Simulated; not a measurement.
## NiO2: the effect of functional

The system is NiO2.

```xyz
3
Lattice="2.4213 -1.3976 0.0000 2.4213 1.3976 0.0000 -1.5965 0.0000 4.4949" Properties=species:S:1:pos:R:3 pbc="T T T"
Ni    0.0000    0.0000    0.0000
O     0.0410    0.0000    3.4566
O     3.2051    0.0000    1.0383
```

The cell isn't the ideal one: volume scaled by 0.98.

Alike in all runs:

| Item | Value |
| --- | --- |
| Program | unnamed code |
| Task | single point |
| Potentials or basis | all-electron LAPW, scalar-relativistic |
| Cutoff | 423 eV (chosen from the basis error) |
| Basis error allowed | 0.002 eV/atom |
| k mesh | 11 × 11 × 6 |
| Occupations | fermi-dirac, width 0.05 eV |
| Spin | collinear spin, ferromagnetic start |
| Starting moments | [1.0, 0.0, 0.0] μB |

Question: One run gave: gap on the mesh 0.70 eV; pressure -14.5 GPa; largest force 1.94 eV/Å. Which functional did it use?
A. LDA
B. PBEsol
C. r2SCAN

Answer: B.

```csv
functional,gap on the mesh (eV),pressure (GPa),largest force (eV/Å)
LDA,0.63,-21.0,2.25
PBEsol,0.70,-14.5,1.94
r2SCAN,1.17,-15.3,2.03
```

Caveats: an odd mesh through Γ misses points on the zone boundary, where band edges often lie; forces of over 1 eV/Å show positions far from the minimum, so gaps and moduli don't describe the material at rest; the starting moments weren't kept.

Runs at the PBE level aren't shown here.

Wall times with 3 atoms in the input: PBEsol single point, 52 s; LDA single point, 68 s; r2SCAN single point, 84 s. They ran on 4 threads of Intel Xeon at 2.7 GHz. Launch command: `dft run input.yaml --threads 4 --pin off --max-ram 12288MiB --backend cpu --events-out ev --progress --plain --runs-dir out`. This isn't a like-for-like benchmark. The hosts were shared, and the program was a development build.
